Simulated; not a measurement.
**Choice of functional: LaTl₃**

```xyz
4
Lattice="4.7990 0.0000 0.0000 0.0000 4.7990 0.0000 0.0000 0.0000 4.7990" Properties=species:S:1:pos:R:3 pbc="T T T"
La    0.0000    0.0000    0.0000
Tl    0.0000    2.3995    2.3995
Tl    2.3995    0.0000    2.3995
Tl    2.3995    2.3995    0.0000
```

Atoms are numbered in the order listed.

The conventional cell has a = 4.799 Å, b = 4.799 Å, c = 4.799 Å, α = 90.00°, β = 90.00°, γ = 90.00°. Around La (atom 1) lie 12 Tl at 3.39 Å. Tl (atom 2) is surrounded by 4 La at 3.39 Å and 8 Tl at 3.39 Å.

The cell is COD entry 1538104, as deposited and not checked against the literature; nothing was relaxed.

Spin–orbit coupling is left out, though it moves levels of the heavy atoms by tenths of an eV or more.

One fixed cell is solved with several functionals by LAPW (all electrons), scalar-relativistically. A positive pressure means that the functional wants a larger cell.

Settings: a Γ-centred 8×8×8 k mesh, Fermi–Dirac smearing of 0.05 eV, basis error target 1 meV/atom, no spin polarisation.

Question: One of the runs gave P (GPa) = -0.15, lowest level at Γ above −25 eV, from the valence-band top or, without a gap, the Fermi level (eV) = -16.43. Which setting was it?
A. PBEsol
B. PBE
C. LDA

Answer: A. The full set:
| setting | P (GPa) | lowest level at Γ above −25 eV, from the valence-band top or, without a gap, the Fermi level (eV) |
| --- | --- | --- |
| PBE | 3.35 | -16.50 |
| LDA | -2.07 | -16.42 |
| PBEsol | -0.15 | -16.43 |

Timing: 3 timed runs behind this (inputs of 4 atoms) took 66 s to 2.7 min of wall time each, on one thread of Arm Neoverse V1 or Intel Xeon at 2.7 GHz. Launch command: `dft run input.yaml --threads 1 --pin off --max-ram 4096MiB --backend cpu --events-out ev --progress --plain --runs-dir out`. The hosts were shared, and the program was a development build.
